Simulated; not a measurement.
Ge: an alloy series on one sublattice

Ge, P6_3/mmc, a = 3.997 Å, c = 6.596 Å. This isn't the element's structure at ambient conditions. The program: PBEsol, PAW, 420 eV, Γ-centred 8×6×6 mesh on 8 atoms, Gaussian smearing 0.10 eV; no spin polarisation. Sn replaces Ge on a share x of its sites in ordered cells of 8 atoms, relaxed within their symmetry; both ends keep this structure. The mixing energy is per mixed site over the two ends. Neither end has its usual structure, and against the stable forms the mixing energies would lie higher.

```
    x mixing energy (meV/site) V (Å³/atom)
0.000                       0.0       22.816
0.250                      49.3       25.657
0.500                      57.9       28.577
0.750                         ?            ?
0.875                      20.1       33.244
1.000                       0.0       34.886
```

Fit the regular-solution form ΔH = Ω x(1 − x), and V = the straight line between the end volumes + b x(1 − x), to the other rows and predict the missing row.

With w = x(1 − x): x = 0.250, w = 0.1875, ΔH/w = 263, excess volume -0.176; x = 0.500, w = 0.2500, ΔH/w = 232, excess volume -0.274; x = 0.875, w = 0.1094, ΔH/w = 184, excess volume -0.133. Least squares through zero (Σ w·y / Σ w²) gives Ω = 236.4 meV and b = -1.060 Å³. ΔH/w isn't constant, so Ω is only an average. At face value a random solution would unmix below Ω/2k_B = 1400 K. At x = 0.750, w = 0.1875: ΔH = 44.3 meV/site and V = 31.670 Å³/atom (computed 31.640). The run gave 27.7 meV/site, so the fit is 16.6 meV/site too high, 29 % of the span of the series, against an rms of 4.4 meV/site on the fitted rows. ΔH/w is 148 meV in this row and 184 to 263 in the others: each row is one ordered cell, not a random alloy, and the form has no term for order or for a skew between the two ends.

The computed energies at x = 0.250 and 0.750 differ by 21.6 meV/site, which can't be told from the effect of order: each row is a single order.

Cost: 6 runs of about 33 core-minutes in all, on Intel Xeon 6975P-C (Granite Rapids) (shared hosts).